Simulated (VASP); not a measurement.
**InSe: relaxation of cell and atoms with PBE**

The system is InSe.

```
In Se
1.0
     5.86790   -2.05500    0.00000
     5.86790    2.05500    0.00000
    -1.59941    0.00000    4.32365
In Se
2 2
Direct
  0.88400 0.88400 0.00500
  0.11600 0.11600 0.99500
  0.66000 0.66000 0.64200
  0.34000 0.34000 0.35800
```

| Property | Result |
| --- | --- |
| Program | VASP 6.6.1 |
| Task | relaxation of cell and atoms |
| Functional | PBE |
| Potentials or basis | VASP PAW PBE potentials, release 64 (In_d, Se) |
| Cutoff | 520 eV |
| k mesh | 7 × 7 × 6 |
| Occupations | gaussian, width 0.1 eV |
| Spin | no spin polarisation |
| Further INCAR settings | ALGO = Normal; EDIFF = 1e-06; IBRION = 2; EDIFFG = -0.01; NSW = 90; ISIF = 3 |

- Relaxed volume: 31.01 Å³/atom
- Relaxed cell: a = 6.143 Å, b = 6.143 Å, c = 5.471 Å, α = 107.51°, β = 107.51°, γ = 39.35°
- Space group after relaxing (to 0.05 Å): C2/m (No. 12)
- Energy gained by relaxing: 47.4 meV/atom
- Ionic steps: 42
- Pressure after relaxing: 0.0 GPa
- Largest force after relaxing: 0.006 eV/Å
- Band gap on the k mesh: 1.04 eV, indirect (least direct gap 1.12 eV)

Forces on the atoms (eV/Å):
```
In   0.005  0.000  0.004
In  -0.005  0.000 -0.004
Se   0.002  0.000  0.001
Se  -0.002  0.000 -0.001
```

Step by step:
| step | energy change (eV) | largest force (eV/Å) | pressure (GPa) | volume (Å³) |
| --- | --- | --- | --- | --- |
| 1 | 0.0000 | 0.7812 | 3.00 | 104.27 |
| 3 | -0.1054 | 0.3540 | -0.39 | 109.46 |
| 5 | -0.1269 | 0.1441 | 0.39 | 108.84 |
| 7 | -0.1453 | 0.0702 | -0.10 | 111.14 |
| 9 | -0.1514 | 0.1053 | 0.50 | 110.79 |
| 11 | -0.1577 | 0.1351 | 0.29 | 112.04 |
| 13 | -0.1616 | 0.3152 | -0.52 | 117.49 |
| 15 | -0.1692 | 0.1596 | -0.03 | 115.71 |
| 17 | -0.1743 | 0.0770 | 0.08 | 116.77 |
| 19 | -0.1765 | 0.2982 | -0.14 | 122.92 |
| 21 | -0.1859 | 0.0597 | 0.22 | 120.83 |
| 23 | -0.1884 | 0.0438 | -0.07 | 122.41 |
| 25 | -0.1887 | 0.0350 | 0.14 | 122.46 |
| 27 | -0.1892 | 0.0138 | 0.02 | 122.77 |
| 29 | -0.1893 | 0.0326 | -0.01 | 123.01 |
| 31 | -0.1895 | 0.0082 | 0.05 | 123.17 |
| 33 | -0.1895 | 0.0072 | 0.05 | 123.19 |
| 35 | -0.1896 | 0.0120 | 0.00 | 123.42 |
| 37 | -0.1896 | 0.0133 | -0.02 | 123.55 |
| 39 | -0.1897 | 0.0259 | -0.01 | 124.26 |
| 41 | -0.1898 | 0.0121 | 0.00 | 124.01 |
| 42 | -0.1898 | 0.0064 | 0.02 | 124.04 |

Final structure:
```xyz
4
Lattice="5.7831 -2.0681 -0.1141 5.7831 2.0681 -0.1141 -1.6452 0.0000 5.2182" Properties=species:S:1:pos:R:3 pbc="T T T"
In   10.1832    0.0000    0.0672
In   -0.2622    0.0000    4.9228
Se    6.5615    0.0000    3.4195
Se    3.3595    0.0000    1.5705
```

Levels at points of the mesh, in eV from the valence-band top:
| k point | band 17 | band 18 | band 19 | band 20 | band 21 | band 22 |
| --- | --- | --- | --- | --- | --- | --- |
| (0.00, 0.00, 0.00) | -1.91 | -1.22 | -1.12 | 2.31 | 2.70 | 3.34 |
| (0.00, 0.00, 0.50) | -1.47 | -1.12 | -0.66 | 1.04 | 1.84 | 3.43 |

It took 67 min on 1 thread of Intel(R) Xeon(R) Platinum 8375C CPU @ 2.90GHz (Ice Lake), on a shared host, peak memory 0.43 GiB.

Caveat: the volume moved by over 15 % at a fixed basis, so the end points are rough; spin-orbit coupling is left out, which moves the levels of the heavy elements; an odd mesh through Γ misses points on the zone boundary, where band edges often lie; the volume moved by +19 % from the deposited cell, more than functionals usually miss. Zero-point motion and thermal expansion aren't in these numbers.
